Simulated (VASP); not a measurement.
Runs of VASP 6.6.1 on Al15CrN16 (a cell with a defect). The cell holds a defect, 32 atoms: a = 6.220 Å, b = 6.220 Å, c = 9.960 Å, α = 90.00°, β = 90.00°, γ = 120.00°. 

```csv
task,fixed moment (μB),cell,mesh quality,gap on the mesh (eV),moment (μB),largest force (eV/Å)
single point,-,as given,coarse,none,4.00,3.24
single point,-,as given,not flagged,0.07,0.00,3.09
single point,2,as given,coarse,-,2.00,(b)
relaxation of the atoms,-,atoms relaxed,not flagged,(a),4.00,0.03
```

Alike in all rows: level PBEsol+U; potentials or basis VASP PAW PBE potentials, release 64 (Cr_pv, Al, N); spin collinear, ferromagnetic start; Cr d U = 3 eV; k mesh 3 × 3 × 2; cutoff (eV) 450; smearing gaussian 0.03 eV.

Q: Estimate the missing entries.

A: (a) 0.43; (b) 2.40.

Caveats: some runs use coarse meshes; the cell is charged against a uniform background, so pressure and absolute levels hang on convention; the PAW data sets were made with another functional, which shifts forces and pressure a little; only a ferromagnetic start was run, and an antiferromagnetic order may lie lower in energy (some runs); the total moment is fixed, so each spin has its own Fermi level (some runs).

A k mesh can miss the band edges.

A gap of «none» marks a metal or a gap under the smearing width.

Wall time of the runs with 32 atoms in the input: PBEsol+U single point (3 runs), 14 to 24 min each; PBEsol+U relaxation, 73 min. They ran on one MPI rank of Intel Xeon Platinum 8259CL (Skylake/Cascade Lake). Launch command: `mpirun -np 1 vasp_std > vasp.out`. This isn't a like-for-like benchmark. The hosts were shared with other jobs, which can slow a run.
